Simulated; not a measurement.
input.yaml

```yaml
crystal:
  lattice:
    - [2.0301735173, 1.2144760679, 6.4622491128]
    - [-1.8898458344, 1.2202035676, 6.4166661146]
    - [0.0751240017, -2.1393203938, 6.3853405543]
  atoms:
    - { symbol: Cd, position: [-0.020214575, -0.0177791319, 0.0219058568] }
    - { symbol: Br, position: [0.2604967275, 0.2826334372, 0.2354156459] }
    - { symbol: Br, position: [0.7597178475, 0.7351456946, 0.7426784973] }
basis:
  ecutwfc: 420
kpoints:
  mp_grid: { grid: [9, 9, 9] }
hamiltonian:
  xc: pbe
scf:
  occupations: { method: gaussian, width: 0.02 }
output:
  forces: true
  stress: true
  eigenvalues: true
```

It can be run as
```bash
dft run input.yaml --threads 1 --pin off --backend cpu --events-out ev --progress --plain --runs-dir out  # memory cap (--max-ram) not shown
```

Computed with DFT PBE, scalar-relativistic, plane waves, PAW.

From the run's log, abridged:

```
Pseudopotentials: kind: paw
Pseudopotential: Cd, paw, valence charge 20, recommended cutoff 420 eV (normal)
Pseudopotential: Br, paw, valence charge 7, recommended cutoff 420 eV (normal)
Functional definition: PBE
Crystal: 3 atoms, lattice volume = 84.462 Å³
Basis set: ecut = 420 eV, 1667 PW (Γ), FFT grids on a1−a3, a2−a3, a3, exchange–correlation on 54×54×96 points (8 copies of the dense FFT grid, shifted against one another)
Bands: 21, of which v1, the nominal top of the filled ones, is band 17 counted from 1 (16 counted from 0)
Symmetry: 1 space group operations
Space group: P1 (ITA 1), of the structure as read, at distance tolerance 4.4e-5 Å
k-points: 365 of 729 (time reversal used)
Initial density: superposition of atomic densities (neutral atoms: chi_scale 0, normalization atom), corrected by the library's trained network
Initial wavefunctions: pseudopotential atomic-orbital guess
Functional: x = pbe(κ = 0.804, μ = 0.21951497), c = pbe(β = 0.06672455)
SCF iter   1: F=—  HF=-13823.051153 eV  |F-HF|=—  |Δ(HF+E_count)|=         —  Δρ=5.76e-4  dr2=2.29e-4  ethr=1.77e-3  ⟨swp⟩=6.5  Hψ=38725  notcnv=0
SCF iter   2: F=—  HF=-13823.052313 eV  |F-HF|=—  |Δ(HF+E_count)|=   1.16e-3  Δρ=3.78e-4  dr2=8.83e-5  ethr=6.73e-7  ⟨swp⟩=4.3  Hψ=24966  notcnv=0
SCF iter   3: F=—  HF=-13823.052361 eV  |F-HF|=—  |Δ(HF+E_count)|=   4.74e-5  Δρ=1.77e-4  dr2=1.79e-5  ethr=2.60e-7  ⟨swp⟩=2.6  Hψ=11843  notcnv=0
SCF iter   4: F=—  HF=-13823.052381 eV  |F-HF|=—  |Δ(HF+E_count)|=   2.04e-5  Δρ=2.68e-5  dr2=8.21e-7  ethr=5.25e-8  ⟨swp⟩=2.0  Hψ=12319  notcnv=0
SCF iter   5: F=—  HF=-13823.052382 eV  |F-HF|=—  |Δ(HF+E_count)|=   7.16e-7  Δρ=1.74e-5  dr2=2.37e-7  ethr=2.42e-9  ⟨swp⟩=2.8  Hψ=14177  notcnv=0
SCF iter   6: F=-13823.052382 eV  HF=-13823.052382 eV  |F-HF|=1.70e-8  |Δ(HF+E_count)|=   1.01e-7  Δρ=4.81e-6  dr2=2.47e-8  ethr=2.94e-10  ⟨swp⟩=6.0  Hψ=36058  notcnv=0
SCF 1 converged in 6 iterations: F = -13823.052382 eV  dr2 = 2.47e-8
SCF converged after 6 iterations
Free energy (F): -13823.052382 eV
Harris-Foulkes:  -13823.052382 eV  (|F-HF|=1.70e-8)
Internal energy: -13823.052382 eV  (E = F + TS)
E sigma→0 (E₀):  -13823.052382 eV
Fermi energy:    6.218108 eV
--- Per-component energies (eV) ---
  E_band       = -562.036942
  E_kinetic    = 775.147006
  E_local      = -5419.392510  (includes V_loc(G=0)·N_el)
  E_nonlocal   = 176.252385
  E_hartree    = 2450.636525
  E_xc         = -706.549761
  E_vxc        = -429.907221  (∫ρ·V_xc dr)
  E_paw        = -8578.058184  (= ΣΔE_a)
  E_vpaw       = -565.413858  (= ΣTr[D̂ρ^β])
  E_aug_tail   = 0.000013  (compensation charges beyond the density's cutoff)
  E_ewald      = -2521.087855
  E_smearing   =  0.000000  (= −TS)
--- Forces (eV/Å), atoms counted from 1 ---
  atom   1  Cd    -0.34351586     0.72690664     1.21760726
  atom   2  Br     0.45517027    -0.39845730    -1.82060451
  atom   3  Br    -0.11166125    -0.32842995     0.60308726
--- Stress (GPa, compression-positive) ---
        8.968177      -0.568002      -1.401695
       -0.568002       7.661315       0.039929
       -1.401695       0.039929       7.084330
  P = ⅓ Tr σ = 7.9046 GPa (79.046 kbar)
--- Band table (eV; the first three rows and the last of 365) ---
  k-point 0: bands = ["-96.2573", "-57.3513", "-57.3447", "-57.3342", "-9.8786", "-8.7039", "-2.7888", "-2.6775", "-2.5036", "-2.2741", "-2.2671", "1.0429", "3.7182", "3.8924", "4.2476", "4.6306", "4.6542", "7.7348", "9.9495", "12.4792", "12.7188"]
  k-point 1: bands = ["-96.2573", "-57.3514", "-57.3447", "-57.3343", "-9.8275", "-8.6891", "-2.7632", "-2.6483", "-2.4716", "-2.2776", "-2.2701", "1.0657", "3.3410", "3.6617", "4.1961", "4.2964", "4.6150", "8.2831", "10.4275", "11.9748", "12.8437"]
  k-point 2: bands = ["-96.2573", "-57.3516", "-57.3448", "-57.3344", "-9.6978", "-8.6449", "-2.7108", "-2.5828", "-2.3798", "-2.2915", "-2.2528", "1.0701", "2.5157", "3.3112", "3.5026", "4.2194", "4.5280", "9.1083", "10.8038", "12.1636", "13.3337"]
  k-point 364: bands = ["-96.2573", "-57.3522", "-57.3450", "-57.3343", "-9.4704", "-8.5310", "-2.6580", "-2.5552", "-2.2767", "-2.1623", "-2.0887", "0.4817", "1.6457", "2.7934", "3.0117", "3.8634", "4.4394", "8.8211", "11.0505", "12.8113", "13.3335"]
```

The calculation finished and met its thresholds.

 The cell holds layers, and where no dispersion correction was added their binding is poorly described.

The PBE single point behind this (3 atoms in its input) took 40 s of wall time on one thread (processor not recorded). The program was a development build.
